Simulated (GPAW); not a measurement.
Crystal: Co3W.

```
CELL_PARAMETERS angstrom
3.56687 0.00000 0.00000
0.00000 3.56687 0.00000
0.00000 0.00000 3.56687
ATOMIC_POSITIONS crystal
W 0.00000 0.00000 0.00000
Co 0.00000 0.50000 0.50000
Co 0.50000 0.00000 0.50000
Co 0.50000 0.50000 0.00000
```

The cell comes from a database or a generator and needn't be the stable form of this composition.

Base run:

| Property | Result |
| --- | --- |
| Program | GPAW 26.7.0 |
| Functional | PBEsol |
| Potentials or basis | PAW data sets generated in the run's folder for this functional |
| Cutoff | 600 eV |
| Basis | pw |
| k mesh | 8 × 8 × 8 |
| Occupations | fermi-dirac, width 0.05 eV |
| Spin | collinear spin, ferromagnetic start |
| Starting moments | [0.0, 2.0, 2.0, 2.0] μB |

Its results: pressure -3.8 GPa; net moment 0.56 μB per cell; site moments W -0.08; Co +0.23 μB.

Task: The run is repeated on the same cell with these changes: hubbard terms from none to Co d U = 6 eV. What comes out?

Result: Pressure 37.6 GPa; net moment 6.77 μB per cell; site moments W +0.34; Co +2.17 μB.

Caveats: the pressure on the cell as given is tens of GPa (some runs); the U is typed as a test and isn't derived for this compound (some runs).

Wall times with 4 atoms in the input: PBEsol band structure, 5.5 min; PBEsol+U band structure, 6.6 min. They ran on one thread of Arm Neoverse V1. Each time covers all that its run computed. The hosts were shared with other jobs, which can slow a run.
